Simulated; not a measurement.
# SiO₂: an elastic constant from a strain scan

Computed with an electronic-structure code, DFT LDA, scalar-relativistic, plane waves, PAW. The runs took a 420 eV cutoff, a Γ-centred 8×8×8 mesh and Gaussian smearing (0.05 eV). No spin polarisation. Energies are free energies at this smearing, counted from the undisturbed cell; pressure is positive in compression.

The undisturbed cell (relaxed at this level; this form isn't the usual structure):

```xyz
6
Lattice="-2.4625 2.4625 3.6437 2.4625 -2.4625 3.6437 2.4625 2.4625 -3.6437" Properties=species:S:1:pos:R:3 pbc="T T T"
Si    0.0000    0.0000    0.0000
Si    0.0000    2.4625    1.8218
O     1.2312    2.9514    2.7328
O     0.4889    1.2312    0.9109
O    -1.2312    1.9736    2.7328
O    -0.4889    3.6937    0.9109
```

The cell is strained by ε times the Voigt pattern (0, 0, 0, 0, 0, 1) (xx, yy, zz, yz, xz, xy; engineering shear) with fractional coordinates fixed. The cell holds 6 atoms in V0 = 88.38 Å³. The stress column is τ = (1/V0) dE/dε, got from the stress tensor σ (compression positive) at each point as −det(1 + εP) σ : P(1 + εP)⁻¹, with P the pattern as a tensor.

```csv
ε,ΔE (meV/atom),τ (GPa)
-0.0525,11.352,-4.702
-0.0450,8.339,-4.032
-0.0375,5.811,-3.361
-0.0300,3.724,-2.690
-0.0225,2.099,-2.018
-0.0150,0.918,-1.345
-0.0075,0.227,-0.673
0.0000,0.000,0.000
0.0075,0.227,0.673
0.0150,0.918,1.345
0.0225,2.099,2.018
0.0300,3.724,2.690
0.0375,5.811,3.361
0.0450,8.339,4.032
0.0525,11.352,4.702
0.0600,?,?
```

Question: Which combination of elastic constants does this scan measure, and how large is it?

Answer: For small ε, τ = τ0 + Kε with K = pᵀCp, which for this pattern is C66 in the Cartesian frame shown. The parabola through τ at ε = -0.0075, 0 and 0.0075 has slope K = 90 GPa at zero. The energies per cell, E = NΔE, of the same two points give K = 2[E(ε₊)/ε₊ − E(ε₋)/ε₋]/[(ε₊ − ε₋)V0] = 88 GPa, in agreement. These are clamped-ion values.

Question: Predict the withheld row at ε = 0.0600 from the harmonic law, and compare.

Answer: ΔE = V0(τ0 ε + Kε²/2)/N = 14.843 meV/atom and τ = 5.38 GPa. The calculation gives 14.831 meV/atom and 5.37 GPa, a miss of 0.1 % of the harmonic energy, so the harmonic law still holds here.

Forces appear on the atoms along this scan, and letting them relax would lower the energy and soften the response.

Run times: 9 of the runs behind this (LDA single point; inputs of 6 atoms) took 7.4 to 11 s of wall time each (median 7.6 s), on 1 to 2 threads of Intel Xeon 6975P-C (Granite Rapids) or Intel Xeon at 2.5 GHz (Skylake/Cascade Lake). Launch command of the longest: `dft run input.yaml --threads 1 --pin off --max-ram 2560MiB --backend cpu --events-out ev --progress --plain --runs-dir out`. The hosts were shared, so the times are rough. The program was a development build.
